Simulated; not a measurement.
# PtRh (R-3m): further runs

The runs below take PtRh through single point, with PBE.

Program: an electronic-structure code. These are calculated values, not measurements. Logs are shortened: lines on timing, memory, paths and dates and some standing lists are left out, and cuts for length are marked.

## 1. The structure

Symmetry: R-3m, No. 166, trigonal system. Conventional cell: a = 2.741 Å, b = 2.741 Å, c = 13.429 Å, α = 90.00°, β = 90.00°, γ = 120.00°. Pt (site symmetry -3m) is surrounded by 6 Pt at 2.74 Å and 6 Rh at 2.74 Å. Rh (site symmetry -3m) is surrounded by 6 Rh at 2.74 Å and 6 Pt at 2.74 Å.

The cell comes from a database or a generator and needn't be the stable form of this composition.

## 2. Single point, PBE, 13.68 Å³/atom (volume scaled by 0.94)

File input.yaml:

```yaml
crystal:
  lattice:
    - [1.3422883049, 0.7749705142, 4.3848625432]
    - [-1.3422883049, 0.7749705142, 4.3848625432]
    - [0.0, -1.5499410283, 4.3848625432]
  atoms:
    - { symbol: Pt, position: [0.0, 0.0, 0.0] }
    - { symbol: Rh, position: [0.5, 0.5, 0.5] }
kpoints:
  mp_grid: { grid: [11, 11, 11] }
scf:
  occupations: { method: fermi_dirac, width: 0.05 }
hamiltonian:
  xc: pbe
  pseudopotentials: { kind: all_electron, lapw: { basis_error: 0.0005 } }
output:
  forces: true
  stress: true
  eigenvalues: true
```

Potentials or basis: all-electron LAPW, scalar-relativistic.

Run with:

```
$ dft run input.yaml --threads 1 --pin off --max-ram 3072MiB --backend cpu --events-out ev --progress --plain --runs-dir out
```

Standard output:

```text
Warning: RAYON_NUM_THREADS=1 ignored (pool sized by the plan → 1); use --threads N
LAPW: plane waves up to 9.071 Å⁻¹, error target 5.0e-4 eV per atom; small_component_spin mean_spin; Rh in spheres of 1.342 Å, 27 of its electrons in bands, Dirac shells []; Pt in spheres of 1.342 Å, 42 of its electrons in bands, Dirac shells [] (how accurate: hamiltonian.pseudopotentials.lapw.basis_error, Limitations)
Engine: dft, x86_64-unknown-linux-gnu
Pseudopotentials: kind: all_electron
Pseudopotential: Pt, LAPW, valence charge 42, lapw/all_electron/scalar/gaussian/Pt, Koelling and Harmon's equation, gaussian nucleus
Pseudopotential: Rh, LAPW, valence charge 27, lapw/all_electron/scalar/gaussian/Rh, Koelling and Harmon's equation, gaussian nucleus
Functional definition: PBE
  parameter kappa = 0.804
  parameter beta = 0.06672455060314922
  exchange = pbe_x(kappa = kappa, mu = beta*pi^2/3)
  correlation = pbe_c(beta = beta)
Crystal: 2 atoms, lattice volume = 27.368 Å³
Basis set: ecut = 313.5204310303449 eV, 337 PW (Γ), FFT grids on a1−a3, a2−a3, a3, exchange–correlation at level 2
Bands: 42, of which v1, the nominal top of the filled ones, is band 35 counted from 1 (34 counted from 0)
Symmetry: 12 space group operations
Space group: R-3m (ITA 166), of the structure as read, at distance tolerance 3.0e-5 Å
k-points: 146 of 1331
Non-local potential: Pt, projectors of the file, none
Non-local potential: Rh, projectors of the file, none
Initial density: superposition of atomic densities (chi_scale 0.1, normalization cell)
Initial wavefunctions: plane waves of lowest kinetic energy (no species holds an atomic orbital)
Functional: x = pbe(κ = 0.804, μ = 0.2195149727645171), c = pbe(β = 0.06672455060314922)
iter 1 solved again at ethr=2.13e-3 eV; its pass at ethr=1.00e-1 eV (dr2=1.47e0 eV) is discarded
SCF iter   1: F=—  HF=-631145.430269 eV  |F-HF|=—  |Δ(HF+E_count)|=         —  Δρ=5.03e-2  dr2=1.47e0  ethr=2.13e-3  ⟨swp⟩=2.0  Hψ=37874  notcnv=0
preconditioner: auto → Kerker (q_TF=auto, 3.183 Å⁻¹)  [metal: Δε(μ)=0.004 eV  Ē_g=13.436 eV  σ=0.050 eV  W_gap=0.02  n_scr=16 (ndim 8)  ℏωp=30.9 eV  f_vac=0.000  D(μ)=3.25/eV (n_scr^D=36)]
SCF iter   2: F=—  HF=-631144.795386 eV  |F-HF|=—  |Δ(HF+E_count)|=   6.35e-1  Δρ=3.59e-2  dr2=8.98e-1  ethr=2.13e-3  ⟨swp⟩=2.2  Hψ=17521  notcnv=0
SCF iter   3: F=—  HF=-631144.612644 eV  |F-HF|=—  |Δ(HF+E_count)|=   1.83e-1  Δρ=3.25e-2  dr2=9.67e-1  ethr=1.30e-3  ⟨swp⟩=2.1  Hψ=17943  notcnv=0
SCF iter   4: F=—  HF=-631144.497354 eV  |F-HF|=—  |Δ(HF+E_count)|=   1.15e-1  Δρ=1.87e-2  dr2=3.14e-1  ethr=1.30e-3  ⟨swp⟩=2.0  Hψ=15946  notcnv=0
iter 5 solved again at ethr=3.10e-5 eV; its pass at ethr=4.55e-4 eV (dr2=2.14e-2 eV) is discarded
SCF iter   5: F=—  HF=-631144.456693 eV  |F-HF|=—  |Δ(HF+E_count)|=   4.07e-2  Δρ=5.43e-3  dr2=2.14e-2  ethr=3.10e-5  ⟨swp⟩=2.0  Hψ=30441  notcnv=0
SCF iter   6: F=—  HF=-631144.455397 eV  |F-HF|=—  |Δ(HF+E_count)|=         —  Δρ=3.10e-3  dr2=9.54e-3  ethr=3.10e-5  ⟨swp⟩=2.0  Hψ=17847  notcnv=0
the basis was enlarged: its passes take 1.3 MiB over the memory plan, 1 of 1 planned eigensolver slots
SCF iter   7: F=—  HF=-631144.454496 eV  |F-HF|=—  |Δ(HF+E_count)|=   9.01e-4  Δρ=1.16e-3  dr2=1.31e-3  ethr=1.38e-5  ⟨swp⟩=2.0  Hψ=17584  notcnv=0
SCF iter   8: F=—  HF=-631144.454358 eV  |F-HF|=—  |Δ(HF+E_count)|=   1.38e-4  Δρ=2.42e-4  dr2=6.62e-6  ethr=1.90e-6  ⟨swp⟩=2.0  Hψ=17846  notcnv=0
SCF iter   9: F=—  HF=-631144.454360 eV  |F-HF|=—  |Δ(HF+E_count)|=   2.32e-6  Δρ=1.14e-4  dr2=7.73e-6  ethr=9.60e-9  ⟨swp⟩=2.0  Hψ=17847  notcnv=0
SCF iter  10: F=—  HF=-631144.454360 eV  |F-HF|=—  |Δ(HF+E_count)|=   2.85e-7  Δρ=5.43e-5  dr2=2.09e-6  ethr=9.60e-9  ⟨swp⟩=2.0  Hψ=17846  notcnv=0
SCF iter  11: F=-631144.454360 eV  HF=-631144.454360 eV  |F-HF|=1.35e-8  |Δ(HF+E_count)|=   2.16e-7  Δρ=1.10e-5  dr2=2.65e-8  ethr=3.03e-9  ⟨swp⟩=2.0  Hψ=17846  notcnv=0
SCF 1 converged in 11 iterations: F = -631144.454360 eV  dr2 = 2.65e-8
SCF converged after 11 iterations
Free energy (F): -631144.454360 eV
Harris-Foulkes:  -631144.454360 eV  (|F-HF|=1.35e-8)
Internal energy: -631144.423558 eV  (E = F + TS)
E sigma→0 (E₀):  -631144.438959 eV
Entropy (-TS):   -0.030802 eV (-15.401 meV/atom)
Fermi energy:    28.711861 eV
--- Per-component energies (eV) ---
  E_band       = -5996.798430
  E_kinetic    = 704521.885667
  E_xc         = -13476.679251
  E_electrostatic = -1322189.629974  (all electrons and nuclei)
  E_smearing   = -0.030802  (= −TS)
  E_closure    = 0.000000  (closes the sum)
  E_atoms      = -631131.244417  (free atoms, spherical and without spin; not in F)
  Σ components = -631144.454360   (vs F -631144.454360, Δ=0.00e0)
  Basis errors (estimates in eV, not in F): energy 9.6e-5 per atom: plane waves 7.4e-5 (3.7e-5 summed), levels above the bands 3.9e-141, relativity 3.1e-8, radial functions 2.1e-5, core shells 3.3e-7; eigenvalues (radial functions only) 6.5e-7; not estimated: angular momenta, meshes, grids; target (lapw.basis_error) 5.0e-4; muffin-tin radii Rh 1.342 Å, Pt 1.342 Å
--- Forces (eV/Å), atoms counted from 1 ---
  atom   1  Pt     0.00000000     0.00000000    -0.00000000
  atom   2  Rh     0.00000000     0.00000000     0.00000000
  max |Σ_I F_I| component: 2.10e-30 eV/Å
--- Stress (GPa, compression-positive) ---
       25.789084      -0.000000       0.000000
       -0.000000      25.789084      -0.000000
        0.000000      -0.000000      25.312917
  P = ⅓ Tr σ = 25.6304 GPa (256.304 kbar)
--- Band table (eV; the first three rows and the last of 146) ---
  k-point 0: bands = ["-275.0902", "-275.0741", "-275.0741", "-275.0385", "-275.0385", "-268.1368", "-268.1368", "-268.1039", "-268.0894", "-268.0894", "-70.3268", "-50.1005", "-38.8365", "-38.8135", "-38.8135", "-38.7883", "-38.7878", "-38.7878", "-38.7814", "-24.5939", "-24.2950", "-24.2950", "-17.9797", "-17.6878", "-17.6878", "18.6193", "21.5519", "24.3678", "24.3678", "25.0207", "25.2174", "25.2174", "27.2660", "27.2660", "28.5865", "29.0385", "29.0385", "36.4447", "43.1072", "43.8498", "48.9975", "48.9975"]
  k-point 1: bands = ["-275.0902", "-275.0741", "-275.0741", "-275.0385", "-275.0385", "-268.1368", "-268.1368", "-268.1039", "-268.0894", "-268.0894", "-70.3240", "-50.0944", "-38.8363", "-38.8137", "-38.8135", "-38.7887", "-38.7879", "-38.7878", "-38.7812", "-24.5874", "-24.3367", "-24.3051", "-17.9752", "-17.7346", "-17.6990", "18.9536", "21.7987", "24.1714", "24.5987", "24.9687", "25.1699", "25.3527", "26.9617", "27.2624", "27.3245", "28.9249", "30.7660", "36.4127", "43.6403", "44.3071", "47.9679", "48.0767"]
  k-point 2: bands = ["-275.0902", "-275.0741", "-275.0741", "-275.0385", "-275.0385", "-268.1368", "-268.1368", "-268.1039", "-268.0894", "-268.0894", "-70.3164", "-50.0781", "-38.8360", "-38.8141", "-38.8136", "-38.7897", "-38.7879", "-38.7875", "-38.7806", "-24.5699", "-24.4475", "-24.3321", "-17.9634", "-17.8590", "-17.7288", "19.8717", "22.4212", "23.7607", "24.3779", "25.2136", "25.4294", "25.7093", "25.9342", "26.7480", "27.5631", "28.6314", "32.6692", "36.5873", "44.0678", "45.4576", "46.1885", "46.6797"]
  k-point 145: bands = ["-275.0902", "-275.0741", "-275.0741", "-275.0385", "-275.0385", "-268.1368", "-268.1368", "-268.1039", "-268.0894", "-268.0894", "-70.3240", "-50.0948", "-38.8363", "-38.8137", "-38.8135", "-38.7887", "-38.7879", "-38.7878", "-38.7812", "-24.5737", "-24.3369", "-24.3050", "-17.9999", "-17.7344", "-17.6996", "20.0746", "22.4481", "23.9532", "24.2469", "24.9072", "24.9605", "25.8279", "26.1144", "26.7295", "27.0896", "27.9823", "28.3056", "43.0369", "43.6357", "45.3823", "46.5462", "50.1110"]
```

Run time: 39 s. Hardware: 1 thread of Intel Xeon 6975P-C (Granite Rapids), shared host; peak memory 0.85 GiB.

Results:

```
Free energy            : -631144.4544 eV
Pressure               : 25.6 GPa
Band gap on the k mesh : none (metal or under the smearing width)
```

## 3. Single point, PBE, 13.97 Å³/atom (volume scaled by 0.96)

Changes to input.yaml since step 2:

```diff
@@ -2,5 +2,5 @@
   lattice:
-    - [1.3422883049, 0.7749705142, 4.3848625432]
-    - [-1.3422883049, 0.7749705142, 4.3848625432]
-    - [0.0, -1.5499410283, 4.3848625432]
+    - [1.3517413509, 0.7804282328, 4.4157428743]
+    - [-1.3517413509, 0.7804282328, 4.4157428743]
+    - [0.0, -1.5608564656, 4.4157428743]
   atoms:
```

Potentials or basis: all-electron LAPW, scalar-relativistic.

Run with:

```
$ dft run input.yaml --threads 1 --pin off --max-ram 3072MiB --backend cpu --events-out ev --progress --plain --runs-dir out
```

Wall time 42 s (1 thread of Intel Xeon 6975P-C (Granite Rapids), shared host); peak memory 0.84 GiB.

Results (log left out):

```yaml
Free_energy: -631144.5334 eV
Pressure: 18.0 GPa
Band_gap_on_the_k_mesh: none (metal or under the smearing width)
```

## 4. Single point, PBE, 14.27 Å³/atom (volume scaled by 0.98)

Changes to input.yaml since step 3:

```diff
@@ -2,5 +2,5 @@
   lattice:
-    - [1.3517413509, 0.7804282328, 4.4157428743]
-    - [-1.3517413509, 0.7804282328, 4.4157428743]
-    - [0.0, -1.5608564656, 4.4157428743]
+    - [1.3610639997, 0.7858106666, 4.4461972358]
+    - [-1.3610639997, 0.7858106666, 4.4461972358]
+    - [0.0, -1.5716213331, 4.4461972358]
   atoms:
```

Run with:

```
$ dft run input.yaml --threads 1 --pin off --max-ram 3072MiB --backend cpu --events-out ev --progress --plain --runs-dir out
```

Wall time 40 s (1 thread of Intel Xeon 6975P-C (Granite Rapids), shared host); peak memory 0.84 GiB.

Results (log left out):

| Quantity | Value |
| --- | --- |
| Free energy | -631144.5864 eV |
| Pressure | 11.3 GPa |
| Band gap on the k mesh | none (metal or under the smearing width) |

## 5. Single point, PBE, 14.56 Å³/atom

Changes to input.yaml since step 4:

```diff
@@ -2,5 +2,5 @@
   lattice:
-    - [1.3610639997, 0.7858106666, 4.4461972358]
-    - [-1.3610639997, 0.7858106666, 4.4461972358]
-    - [0.0, -1.5716213331, 4.4461972358]
+    - [1.370260657, 0.7911203592, 4.4762400203]
+    - [-1.370260657, 0.7911203592, 4.4762400203]
+    - [0.0, -1.5822407183, 4.4762400203]
   atoms:
```

Run with:

```
$ dft run input.yaml --threads 1 --pin off --max-ram 3072MiB --backend cpu --events-out ev --progress --plain --runs-dir out
```

Wall time 44 s (1 thread of Intel Xeon 6975P-C (Granite Rapids), shared host); peak memory 0.84 GiB.

Results (log left out):

```yaml
Free_energy: -631144.6163 eV
Pressure: 5.3 GPa
Band_gap_on_the_k_mesh: none (metal or under the smearing width)
```

## 6. Single point, PBE, 14.85 Å³/atom (volume scaled by 1.02)

Changes to input.yaml since step 5:

```diff
@@ -2,5 +2,5 @@
   lattice:
-    - [1.370260657, 0.7911203592, 4.4762400203]
-    - [-1.370260657, 0.7911203592, 4.4762400203]
-    - [0.0, -1.5822407183, 4.4762400203]
+    - [1.3793354954, 0.7963597196, 4.5058848579]
+    - [-1.3793354954, 0.7963597196, 4.5058848579]
+    - [0.0, -1.592719439, 4.5058848579]
   atoms:
```

Potentials or basis: all-electron LAPW, scalar-relativistic.

Run with:

```
$ dft run input.yaml --threads 1 --pin off --max-ram 3072MiB --backend cpu --events-out ev --progress --plain --runs-dir out
```

Wall time 41 s (1 thread of Intel Xeon 6975P-C (Granite Rapids), shared host); peak memory 0.84 GiB.

Results (log left out):

| Item | Value |
| --- | --- |
| Free energy | -631144.6259 eV |
| Pressure | 0.1 GPa |
| Band gap on the k mesh | none (metal or under the smearing width) |

## 7. Single point, PBE, 15.14 Å³/atom (volume scaled by 1.04)

Changes to input.yaml since step 6:

```diff
@@ -2,5 +2,5 @@
   lattice:
-    - [1.3793354954, 0.7963597196, 4.5058848579]
-    - [-1.3793354954, 0.7963597196, 4.5058848579]
-    - [0.0, -1.592719439, 4.5058848579]
+    - [1.3882924703, 0.8015310315, 4.5351446703]
+    - [-1.3882924703, 0.8015310315, 4.5351446703]
+    - [0.0, -1.6030620629, 4.5351446703]
   atoms:
```

Run with:

```
$ dft run input.yaml --threads 1 --pin off --max-ram 3072MiB --backend cpu --events-out ev --progress --plain --runs-dir out
```

Run time: 40 s. Hardware: 1 thread of Intel Xeon 6975P-C (Granite Rapids), shared host; peak memory 0.84 GiB.

Results (log left out):

* Free energy: -631144.6176 eV
* Pressure: -4.6 GPa
* Band gap on the k mesh: none (metal or under the smearing width)

## 8. Single point, PBE, 15.43 Å³/atom (volume scaled by 1.06)

Changes to input.yaml since step 7:

```diff
@@ -2,5 +2,5 @@
   lattice:
-    - [1.3882924703, 0.8015310315, 4.5351446703]
-    - [-1.3882924703, 0.8015310315, 4.5351446703]
-    - [0.0, -1.6030620629, 4.5351446703]
+    - [1.3971353359, 0.8066364623, 4.5640317209]
+    - [-1.3971353359, 0.8066364623, 4.5640317209]
+    - [0.0, -1.6132729245, 4.5640317209]
   atoms:
```

Run with:

```
$ dft run input.yaml --threads 1 --pin off --max-ram 3072MiB --backend cpu --events-out ev --progress --plain --runs-dir out
```

Run time: 42 s. Hardware: 1 thread of Intel Xeon 6975P-C (Granite Rapids), shared host; peak memory 0.84 GiB.

The run converged. Its results:

```yaml
Free_energy: -631144.5933 eV
Pressure: -8.7 GPa
Band_gap_on_the_k_mesh: none (metal or under the smearing width)
```

## 9. The reference run

An earlier run on the cell as given: functional PBE; potentials or basis all-electron LAPW, scalar-relativistic; cutoff 278 eV (chosen from the basis error); basis error allowed 0.001 eV/atom; k mesh 11 × 11 × 11; occupations fermi-dirac, width 0.05 eV; no spin polarisation.

- Pressure: 5.3 GPa
- Band gap on the k mesh: none (metal or under the smearing width)
